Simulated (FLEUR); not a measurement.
# TiMoC2 (R-3m) in FLEUR: a series of runs

One crystal, TiMoC2, is run at these levels: PBEsol+U; tasks: single point.

Everything below comes from runs of FLEUR MaX-R8.1 (later development tree). Logs are shortened: lines on timing, memory, paths and dates and some standing lists are left out, and cuts for length are marked.

## (1) The crystal as given

The structure is trigonal, space group R-3m (No. 166). Conventional cell: a = 3.064 Å, b = 3.064 Å, c = 15.170 Å, α = 90.00°, β = 90.00°, γ = 120.00°. Mo (site symmetry -3m) has 6 C at 2.19 Å as nearest neighbours. Ti (site symmetry -3m) has 6 C at 2.16 Å as nearest neighbours. C (site symmetry 3m) has 3 Ti at 2.16 Å and 3 Mo at 2.19 Å as nearest neighbours.

The cell comes from a database or a generator and needn't be the stable form of this composition.

## (2) Single point, PBEsol+U

inp.xml reads:

```xml
<?xml version="1.0" encoding="UTF-8" standalone="no"?>
<fleurInput fleurInputVersion="0.39">
   <comment>
      TiMoC2                                                                                              
   </comment>
   <calculationSetup>
      <cutoffs Kmax="4.62" Gmax="14.3" GmaxXC="14.3" numbands="0"/>
      <scfLoop itmax="100" minDistance="0.0002" maxIterBroyd="50" imix="Anderson" alpha="0.05" precondParam="0.0" spinf="2.0" sdNocoIR="T"/>
      <coreElectrons ctail="T" frcor="F" kcrel="0" coretail_lmax="0"/>
      <xcFunctional name="PBEs" relativisticCorrections="F"/>
      <magnetism jspins="1"/>
      <soc l_soc="F" theta="0.0" phi="0.0" spav="F"/>
      <expertModes spex="0" secvar="F"/>
      <geometryOptimization l_f="F" forcealpha="1.0" forcemix="BFGS" epsdisp="0.00001" epsforce="0.00001"/>
      <ldaU l_linMix="F" mixParam="0.05" spinf="1.0"/>
   </calculationSetup>
   <cell>
      <bzIntegration valenceElectrons="34.0" mode="hist" fermiSmearingEnergy="0.00183747">
         <kPointListSelection listName="default-1"/>
         <!-- k-points included here -->
         <xi:include xmlns:xi="http://www.w3.org/2001/XInclude" href="kpts.xml"> </xi:include>
      </bzIntegration>
      <!-- symmetry operations included here -->
      <xi:include xmlns:xi="http://www.w3.org/2001/XInclude" href="sym.xml"> </xi:include>
      <bulkLattice scale="1.0">
         <bravaisMatrix>
            <row-1>    2.8952422421303874     1.6715688878183370     9.5557784795799758</row-1>
            <row-2>   -2.8952422421303874     1.6715688878183370     9.5557784795799758</row-2>
            <row-3>    0.0000000000000000    -3.3431377758256469     9.5557784795799758</row-3>
         </bravaisMatrix>
      </bulkLattice>
   </cell>
[... 31 lines left out ...]
         <lo type="SCLO" l="1" n="3" eDeriv="1"/>
         <lo type="SCLO" l="3" n="4" eDeriv="2"/>
      </species>
      <species name="Carbon (C)" element="C" atomicNumber="6">
         <mtSphere radius="1.62" gridPoints="543" logIncrement="0.019"/>
         <atomicCutoffs lmax="8" lnonsphr="8"/>
         <electronConfig flipSpins="F">
            <coreConfig>(1s1/2)</coreConfig>
            <valenceConfig>(2s1/2) (2p1/2) (2p3/2)</valenceConfig>
            <stateOccupation state="(2p1/2)" spinUp="0.333333" spinDown="0.333333"/>
            <stateOccupation state="(2p3/2)" spinUp="0.666667" spinDown="0.666667"/>
         </electronConfig>
         <energyParameters s="2" p="2" d="3" f="4"/>
         <lo type="SCLO" l="0" n="2" eDeriv="2"/>
         <lo type="SCLO" l="1" n="2" eDeriv="2"/>
         <lo type="SCLO" l="2" n="3" eDeriv="2"/>
      </species>
   </atomSpecies>
   <atomGroups>
      <atomGroup species="Molybdenum (Mo)">
         <relPos label="                   1">1.000/2.000 1.000/2.000 1.000/2.000</relPos>
         <force calculate="T" relaxXYZ="TTT"/>
      </atomGroup>
      <atomGroup species="Titanium (Ti)">
         <relPos label="                   2">.0000000000 .0000000000 .0000000000</relPos>
         <force calculate="T" relaxXYZ="TTT"/>
      </atomGroup>
      <atomGroup species="Carbon (C)">
         <relPos label="                   3">.2514700000 .2514700000 .2514700000</relPos>
         <relPos label="                   4">-.2514700000 -.2514700000 -.2514700000</relPos>
         <force calculate="T" relaxXYZ="TTT"/>
      </atomGroup>
   </atomGroups>
   <output dos="F" band="F" slice="F">
      <checks vchk="F" cdinf="F"/>
      <bandDOS minEnergy="-.5*Htr" maxEnergy="0.5*Htr" sigma="0.015" storeEVData="T"/>
      <vacuumDOS vacdos="F" integ="F" star="F" nstars="0" locx1="0.0" locy1="0.0" locx2="0.0" locy2="0.0" nstm="0" tworkf="0.0"/>
      <unfoldingBand unfoldBand="F" supercellX="1" supercellY="1" supercellZ="1"/>
      <plotting iplot="0" polar="F">
         <plot TwoD="T" vec1="  1.0  0.0  0.0" vec2="  0.0  1.0  0.0" vec3="  0.0  0.0  1.0" zero="  0.0  0.0  0.0" file="plot"/>
      </plotting>
      <chargeDensitySlicing numkpt="0" minEigenval="0.0" maxEigenval="0.0" nnne="0" pallst="F"/>
      <specialOutput eonly="F"/>
      <moessbauerParams electricFieldGradient="T" isomerShift="T" coreHyperfine="T" valenceHyperfine="T"/>
      <magneticCircularDichroism mcd="F" energyLo="-10.0" energyUp="0.0"/>
   </output>
  <!-- We include the file relax.xml here to enable relaxations (see documentation) -->
  <xi:include xmlns:xi="http://www.w3.org/2001/XInclude" href="relax.xml"> <xi:fallback/> </xi:include>
</fleurInput>
```

crystal.txt reads:

```
TiMoC2
&input cartesian=F /
1.5320962146  0.8845561619  5.0567002039
-1.5320962146  0.8845561619  5.0567002039
0.0000000000  -1.7691123239  5.0567002039
1.8897261246
1.0 1.0 1.0

4
42 0.5000000000  0.5000000000  0.5000000000
22 0.0000000000  0.0000000000  0.0000000000
6 0.2514700000  0.2514700000  0.2514700000
6 0.7485300000  0.7485300000  0.7485300000

&kpt div1=8 div2=8 div3=8 gamma=T /
```

Potentials or basis: all-electron, FLAPW.

Launch:

```
inpgen -f crystal.txt -profile fastHighL
# inp.xml edited to the form shown
fleur_MPI
```

The log of the run:

```text
Welcome to FLEUR        (www.flapw.de)
      MaX-Release 8.1          (www.max-centre.eu)

 ========== k-point set info ==========
 Selected k-point list: default-1
 k-point list type: mesh
 8 x 8 x 8
 Number of k points: 65

 ------------Calculation Setup---------------------------
 Number of MPI-tasks      :            1
 Number of PE/node        :            1
 Number of OMP-threads    :            1
 Most efficient MPI parallelization for:
           1           5          13          65
 Additional eigenvalue parallelization possible
 Number of basis functions:          601
 Approximate size of matrices (H+S) per k-point:         0.005 GB
 --------------------------------------------------------
 no density matrix found ... skipping LDA+U
Nuclear radius smaller than smallest radial mesh point for atom type 3 -- skipping its core isomer shift
Nuclear radius smaller than smallest radial mesh point for atom type 3 -- skipping its isomer shift
 Reset of history
 Iteration:     1   Distance:      33.73899395 me/bohr^3
Nuclear radius smaller than smallest radial mesh point for atom type 3 -- skipping its core isomer shift
Nuclear radius smaller than smallest radial mesh point for atom type 3 -- skipping its isomer shift
 Iteration:     2   Distance:      32.73447962 me/bohr^3
Nuclear radius smaller than smallest radial mesh point for atom type 3 -- skipping its core isomer shift
Nuclear radius smaller than smallest radial mesh point for atom type 3 -- skipping its isomer shift
 Iteration:     3   Distance:      27.20703504 me/bohr^3
Nuclear radius smaller than smallest radial mesh point for atom type 3 -- skipping its core isomer shift
Nuclear radius smaller than smallest radial mesh point for atom type 3 -- skipping its isomer shift
 Iteration:     4   Distance:      16.33952083 me/bohr^3
Nuclear radius smaller than smallest radial mesh point for atom type 3 -- skipping its core isomer shift
Nuclear radius smaller than smallest radial mesh point for atom type 3 -- skipping its isomer shift
 Iteration:     5   Distance:      19.98744613 me/bohr^3
Nuclear radius smaller than smallest radial mesh point for atom type 3 -- skipping its core isomer shift
Nuclear radius smaller than smallest radial mesh point for atom type 3 -- skipping its isomer shift
 Iteration:     6   Distance:       5.96480117 me/bohr^3
Nuclear radius smaller than smallest radial mesh point for atom type 3 -- skipping its core isomer shift
Nuclear radius smaller than smallest radial mesh point for atom type 3 -- skipping its isomer shift
 Iteration:     7   Distance:       4.41669560 me/bohr^3
Nuclear radius smaller than smallest radial mesh point for atom type 3 -- skipping its core isomer shift
Nuclear radius smaller than smallest radial mesh point for atom type 3 -- skipping its isomer shift
 Iteration:     8   Distance:       3.70953076 me/bohr^3
Nuclear radius smaller than smallest radial mesh point for atom type 3 -- skipping its core isomer shift
Nuclear radius smaller than smallest radial mesh point for atom type 3 -- skipping its isomer shift
 Iteration:     9   Distance:       3.08907896 me/bohr^3
Nuclear radius smaller than smallest radial mesh point for atom type 3 -- skipping its core isomer shift
Nuclear radius smaller than smallest radial mesh point for atom type 3 -- skipping its isomer shift
 Iteration:    10   Distance:       0.67198886 me/bohr^3
Nuclear radius smaller than smallest radial mesh point for atom type 3 -- skipping its core isomer shift
Nuclear radius smaller than smallest radial mesh point for atom type 3 -- skipping its isomer shift
 Iteration:    11   Distance:       0.68779999 me/bohr^3
Nuclear radius smaller than smallest radial mesh point for atom type 3 -- skipping its core isomer shift
Nuclear radius smaller than smallest radial mesh point for atom type 3 -- skipping its isomer shift
 Iteration:    12   Distance:       0.42144911 me/bohr^3
Nuclear radius smaller than smallest radial mesh point for atom type 3 -- skipping its core isomer shift
Nuclear radius smaller than smallest radial mesh point for atom type 3 -- skipping its isomer shift
 Iteration:    13   Distance:       0.41217461 me/bohr^3
Nuclear radius smaller than smallest radial mesh point for atom type 3 -- skipping its core isomer shift
Nuclear radius smaller than smallest radial mesh point for atom type 3 -- skipping its isomer shift
 Iteration:    14   Distance:       0.09216590 me/bohr^3
Nuclear radius smaller than smallest radial mesh point for atom type 3 -- skipping its core isomer shift
Nuclear radius smaller than smallest radial mesh point for atom type 3 -- skipping its isomer shift
 Iteration:    15   Distance:       0.08662685 me/bohr^3
Nuclear radius smaller than smallest radial mesh point for atom type 3 -- skipping its core isomer shift
Nuclear radius smaller than smallest radial mesh point for atom type 3 -- skipping its isomer shift
 Iteration:    16   Distance:       0.02820340 me/bohr^3
Nuclear radius smaller than smallest radial mesh point for atom type 3 -- skipping its core isomer shift
Nuclear radius smaller than smallest radial mesh point for atom type 3 -- skipping its isomer shift
 Iteration:    17   Distance:       0.01689371 me/bohr^3
Nuclear radius smaller than smallest radial mesh point for atom type 3 -- skipping its core isomer shift
Nuclear radius smaller than smallest radial mesh point for atom type 3 -- skipping its isomer shift
 Iteration:    18   Distance:       0.00811125 me/bohr^3
Nuclear radius smaller than smallest radial mesh point for atom type 3 -- skipping its core isomer shift
Nuclear radius smaller than smallest radial mesh point for atom type 3 -- skipping its isomer shift
 Iteration:    19   Distance:       0.00199553 me/bohr^3
Nuclear radius smaller than smallest radial mesh point for atom type 3 -- skipping its core isomer shift
Nuclear radius smaller than smallest radial mesh point for atom type 3 -- skipping its isomer shift
 Iteration:    20   Distance:       0.00069328 me/bohr^3
Nuclear radius smaller than smallest radial mesh point for atom type 3 -- skipping its core isomer shift
Nuclear radius smaller than smallest radial mesh point for atom type 3 -- skipping its isomer shift
 Iteration:    21   Distance:       0.00016742 me/bohr^3

 ********************************************************************
 Run finished successfully
 Stop message:
   all done
 ********************************************************************
```

Wall time 3.4 min (1 thread of Arm Neoverse V2, shared host); peak memory 0.1 GiB.

Results:

```yaml
Free_energy: -135403.0732 eV
Band_gap_on_the_k_mesh: none (metal or under the smearing width)
Valence_electrons_inside_the_program's_atomic_spheres: Mo 11.05; Ti 9.74; C 2.80 (radii Mo 2.17, Ti 2.12, C 1.62 bohr)
```

Eigenvalues of the final occupation matrices:
```tsv
site	spin	trace	eigenvalues
atom type 1	1	2.86	0.53 0.53 0.58 0.61 0.61
atom type 2	1	1.53	0.22 0.22 0.24 0.42 0.42
```

Core levels (eV from the Fermi level):
```csv
atom,levels
1 Mo,"1s1/2 -19799.4, 2s1/2 -2795.2, 2p1/2 -2571.8, 2p3/2 -2465.3, 3s1/2 -474.5, 3p1/2 -389.6, 3p3/2 -372.0, 3d3/2 -221.7, 3d5/2 -218.4"
2 Ti,"1s1/2 -4858.2, 2s1/2 -532.8, 2p1/2 -444.2, 2p3/2 -438.5"
3 C,1s1/2 -264.3
4 C,1s1/2 -264.3
```

Caveat: U without spin polarisation on a metal has little footing; the U is typed as a test and isn't derived for this compound.

## (3) Single point, PBEsol+U

Changes to inp.xml since step 2:

```diff
@@ -44,3 +44,3 @@
          <energyParameters s="5" p="5" d="4" f="4"/>
-         <ldaU l="2" U="5" J="0.0" l_amf="F"/>
+         <ldaU l="2" U="6" J="0.0" l_amf="F"/>
          <lo type="SCLO" l="0" n="4" eDeriv="0"/>
@@ -60,3 +60,3 @@
          <energyParameters s="4" p="4" d="3" f="4"/>
-         <ldaU l="2" U="5" J="0.0" l_amf="F"/>
+         <ldaU l="2" U="6" J="0.0" l_amf="F"/>
          <lo type="SCLO" l="0" n="3" eDeriv="0"/>
```

crystal.txt is that of step 2.

Potentials or basis: all-electron, FLAPW.

Launch:

```
inpgen -f crystal.txt -profile fastHighL
# inp.xml edited to the form shown
fleur_MPI
```

Wall time 3.8 min (1 thread of Arm Neoverse V2, shared host); peak memory 0.1 GiB.

It converged, with:

- Free energy: -135401.4295 eV
- Band gap on the k mesh: none (metal or under the smearing width)
- Valence electrons inside the program's atomic spheres: Mo 11.03; Ti 9.72; C 2.81 (radii Mo 2.17, Ti 2.12, C 1.62 bohr)

Levels at points of the mesh, in eV from the Fermi level:
```csv
k point,band 13,band 14,band 15,band 16,band 17,band 18,band 19,band 20,band 21,band 22
"(0.00, 0.00, 0.00)",-4.87,-1.23,-1.23,-1.11,0.02,0.12,0.12,0.27,0.27,2.14
"(0.00, 0.00, 0.50)",-5.26,-4.20,-4.02,-3.03,-0.76,0.53,1.65,2.65,2.83,3.37
"(0.00, 0.50, 0.50)",-4.86,-4.83,-3.70,-1.58,-1.48,1.51,1.64,1.88,2.66,3.06
"(0.50, 0.50, 0.50)",-4.15,-4.15,-2.86,-2.86,-0.63,-0.63,1.22,1.31,1.31,1.69
```

Eigenvalues of the final occupation matrices:
```tsv
site	spin	trace	eigenvalues
atom type 1	1	2.83	0.52 0.52 0.57 0.61 0.61
atom type 2	1	1.50	0.21 0.21 0.23 0.42 0.42
```

Core levels (eV from the Fermi level):
| atom | levels |
| --- | --- |
| 1 Mo | 1s1/2 -19799.7, 2s1/2 -2795.4, 2p1/2 -2572.0, 2p3/2 -2465.5, 3s1/2 -474.8, 3p1/2 -389.8, 3p3/2 -372.2, 3d3/2 -221.9, 3d5/2 -218.6 |
| 2 Ti | 1s1/2 -4858.5, 2s1/2 -533.1, 2p1/2 -444.6, 2p3/2 -438.8 |
| 3 C | 1s1/2 -264.3 |
| 4 C | 1s1/2 -264.3 |

Caveat: U without spin polarisation on a metal has little footing; the U is typed as a test and isn't derived for this compound.
